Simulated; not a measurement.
# AlGaN₂: moving Ga off its site

AlGaN₂, P-4m2, a = 3.141 Å, c = 4.424 Å (as given, not relaxed at this level: 5.1 GPa). The structure is a Materials Project entry; whether it is the stable form wasn't checked. The program: PBE, PAW, 420 eV, Γ-centred 8×8×6 mesh on 4 atoms, Gaussian smearing 0.05 eV; no spin polarisation.

```
CELL_PARAMETERS angstrom
3.14088 0.00000 0.00000
0.00000 3.14088 0.00000
0.00000 0.00000 4.42384
ATOMIC_POSITIONS crystal
Al 0.50000 0.50000 0.50000
Ga 0.00000 0.00000 0.00000
N 0.50000 0.00000 0.73826
N 0.00000 0.50000 0.26174
```

Atom 2 (Ga) moves by x along the unit vector (-0.805, 0.000, -0.593), with its periodic images; all else is held. y is the free energy of the cell over the start, F the force along the path summed over the moved atoms.

| x (Å) | y (meV) | F (eV/Å) |
| --- | --- | --- |
| -0.200 | 258.7 | 2.30 |
| -0.150 | 153.9 | 1.88 |
| -0.100 | 72.4 | 1.36 |
| -0.050 | ? | ? |
| 0.000 | 0.0 | 0.00 |
| 0.050 | 21.7 | -0.90 |
| 0.100 | 92.6 | -1.97 |
| 0.150 | 222.7 | -3.27 |
| 0.175 | 313.7 | -4.02 |
| 0.200 | 424.2 | -4.84 |

Q: Fit y = c2 x² + c3 x³ + c4 x⁴ to the energies of the other rows, give the force constant, and predict energy and force of the missing row.

A: Least squares on the rows shown. y = 8150.3 x² + 10311 x³ + 9624.7 x⁴. The force constant is 2 c2 = 16.3 eV/Å², for the cell as given, at 5.1 GPa (for all images moving together, not for a lone atom). The force −dy/dx at the missing row is 0.74 eV/Å (computed 0.75). At x = -0.050 the fit asked for gives 19.1 meV. The run gave 19.2 meV, so the fit is 0.1 meV too low, within the rms miss on the fitted rows (0.3 meV).

The Ga site is a minimum along this line, but the well is lopsided: a shift of 0.200 Å costs 424.2 meV forwards and 258.7 meV backwards, and the forward side is the steeper one at every paired displacement. The geometry explains this. The positive direction points straight along one Ga–N bond, so Ga is driven into the closed-shell repulsion of a single nitrogen. The negative direction stretches that bond and takes Ga towards the opposite face of its N tetrahedron, where the other three bonds shorten far less per unit of displacement. A tetrahedral site has no inversion centre, so the cubic term is allowed, and its positive sign is that of ordinary bond anharmonicity.

The zero force at the origin is required by the site symmetry and so says nothing about whether the cell or the nitrogen heights are relaxed. Because the path mixes in-plane and axial motion, the force constant is a directional average of the two curvatures and not a phonon frequency in disguise, which would also need the response of Al and N.

Cost: 10 of the runs behind this (PBE single point; inputs of 4 atoms) took 2.1 to 5.1 s of wall time each (median 4.4 s), on one thread (processor not recorded). Launch command: `dft run input.yaml --threads 1 --pin off --max-ram 1228MiB --backend cpu --events-out ev --progress --plain --runs-dir out`. The program was a development build.
